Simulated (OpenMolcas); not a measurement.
# C4H6 (Bicyclo[1.1.0]butane): BHLYP/ANO-RCC-VDZ (DKH2)

Aim: the energy change on altering one bond length of C4H6 (Bicyclo[1.1.0]butane) at BHLYP/ANO-RCC-VDZ (DKH2), from 2 runs. 

The results are computed with OpenMolcas 26.06.

**What was measured.**

NIST CCCBDB quotes, for the gas: dipole moment 0.68 D.

How close the calculation comes is told below.

### Step 1. Starting point

C4H6 has 10 atoms, charge 0, and is taken as a singlet. SMILES: `C1C2CC12`. The coordinates come from a PBE0-D4/def2-TZVP relaxation.

Bond lengths: C1–C2 1.489 Å, C2–C3 1.489 Å, C1–C4 1.489 Å, C2–C4 1.478 Å, C3–C4 1.489 Å, C1–H5 1.086 Å, C1–H6 1.091 Å, C2–H7 1.078 Å, C3–H8 1.091 Å, C3–H9 1.086 Å, C4–H10 1.078 Å. Some angles: C1–C2–C3 98.3°, C1–C2–C4 60.3°, C3–C2–C4 60.3°, C2–C1–C4 59.5°, C2–C3–C4 59.5°, C1–C4–C2 60.3°, C1–C4–C3 98.3°, C2–C4–C3 60.3°, C1–C2–H7 130.1°, C3–C2–H7 130.1°.

### Step 2. The energy at BHLYP/ANO-RCC-VDZ (DKH2)

job.input reads:

```
* C4H6 Kohn-Sham DFT

&GATEWAY
 COORD
 10
 angstrom
 C       -0.500360       0.926240      -0.506260
 C       -0.480080      -0.553570      -0.339790
 C        0.234320      -0.614330       0.965540
 C        0.762290       0.222750      -0.147350
 H       -0.581140       1.306650      -1.520300
 H       -0.999060       1.537560       0.247130
 H       -0.700790      -1.335320      -1.047900
 H       -0.206710      -0.123920       1.834450
 H        0.771970      -1.530770       1.190450
 H        1.699560       0.164700      -0.675970
 BASIS
 ANO-RCC-VDZ
 GROUP
 NoSym

&SEWARD
 GRIDINPUT
 Grid=UltraFine
 End of Grid

&SCF
 KSDFT
 HYB_GGA_XC_BHANDHLYP
 PRORBITALS
 0
```

Launch:

```sh
$ export MOLCAS_MEM=1860
$ pymolcas job.input > job.log
```

Log (excerpt; [...] marks lines left out):

```text
--- Start Module: gateway ---
[...]
--- Stop Module: gateway /rc=_RC_ALL_IS_WELL_ ---
--- Start Module: seward ---
[...]
      Basis functions           48
--- Stop Module: seward /rc=_RC_ALL_IS_WELL_ ---
[...]
--- Start Module: scf ---
[...]
       Convergence after   9 Iterations
[...]
::    Total KS-DFT energy                            -155.8671248468
[...]
      Total spin, S                                     0.0000000000
[...]
      Total electronic charge=   30.000000
      Total            charge=   -0.000000
[...]
      Dipole Moment (debye):
      Origin of the operator (angstrom)=    0.0033   -0.0038   -0.0057
                   X=  3.6394E-01               Y= -4.2683E-01               Z= -6.2844E-01           Total=  8.4237E-01
      Quadrupole Moment (debye*angstrom):
[...]
--- Stop Module: scf /rc=_RC_ALL_IS_WELL_ ---
[...]
```

Wall time 15 s (1 thread of Arm Neoverse V1, shared host); peak memory 0.38 GiB.

### Step 3. The distorted shape at the same level

job.inp reads:

```
* C4H6 Kohn-Sham DFT

&GATEWAY
  Coord
  10
  angstrom
  C       -0.459969       0.736029       0.000777
  C       -0.439689      -0.743781       0.167247
  C        0.274711      -0.804541       1.472577
  C        0.802681       0.032539       0.359687
  H       -0.581140       1.306650      -1.520300
  H       -0.958669       1.347349       0.754167
  H       -0.660399      -1.525531      -0.540863
  H       -0.166319      -0.314131       2.341487
  H        0.812361      -1.720981       1.697487
  H        1.739951      -0.025511      -0.168933
  Basis
  ANO-RCC-VDZ
  Group
  NoSym

&SEWARD
  GridInput
  Grid=UltraFine
  End of Grid

&SCF
  KSDFT
  HYB_GGA_XC_BHANDHLYP
  PrOrbitals
  0
```

Launch:

```sh
$ export MOLCAS_MEM=1860
$ pymolcas job.inp > job.log
```

Log (excerpt; [...] marks lines left out):

```text
--- Start Module: gateway ---
[...]
--- Stop Module: gateway /rc=_RC_ALL_IS_WELL_ ---
--- Start Module: seward ---
[...]
      Basis functions           48
--- Stop Module: seward /rc=_RC_ALL_IS_WELL_ ---
[...]
--- Start Module: scf ---
[...]
       Convergence after  10 Iterations
[...]
::    Total KS-DFT energy                            -155.7850820983
[...]
      Total spin, S                                     0.0000000000
[...]
      Total electronic charge=   30.000000
      Total            charge=   -0.000000
[...]
      Dipole Moment (debye):
      Origin of the operator (angstrom)=    0.0429   -0.1905    0.4919
                   X=  4.9753E-01               Y= -7.8298E-01               Z= -5.3906E-02           Total=  9.2925E-01
      Quadrupole Moment (debye*angstrom):
[...]
--- Stop Module: scf /rc=_RC_ALL_IS_WELL_ ---
[...]
```

It took 16 s on 1 thread of Arm Neoverse V1, shared host; peak memory 0.38 GiB.

### Step 4. What came out

At BHLYP/ANO-RCC-VDZ (DKH2):

```
                                                         quantity          value
                                        first shape: total energy  -155.86712 Eh
                                       first shape: dipole moment         0.84 D
                                         first shape: HOMO energy       -8.17 eV
                                         first shape: LUMO energy        1.18 eV
                                       first shape: HOMO–LUMO gap        9.34 eV
                                    distorted shape: total energy  -155.78508 Eh
                                   distorted shape: dipole moment         0.93 D
                                     distorted shape: HOMO energy       -8.33 eV
                                     distorted shape: LUMO energy        0.37 eV
                                   distorted shape: HOMO–LUMO gap        8.70 eV
energy change with the C1–H5 bond stretched from 1.086 to 1.629 Å       2.232 eV
```

In words: With the C1–H5 bond stretched from 1.086 to 1.629 Å the energy rises by 2.23 eV (51 kcal/mol). The first shape isn't relaxed at this level, so the change isn't measured from a minimum. The measured dipole moment is 0.68 D (NIST CCCBDB); the computed value is 0.16 D (24 %) too high.
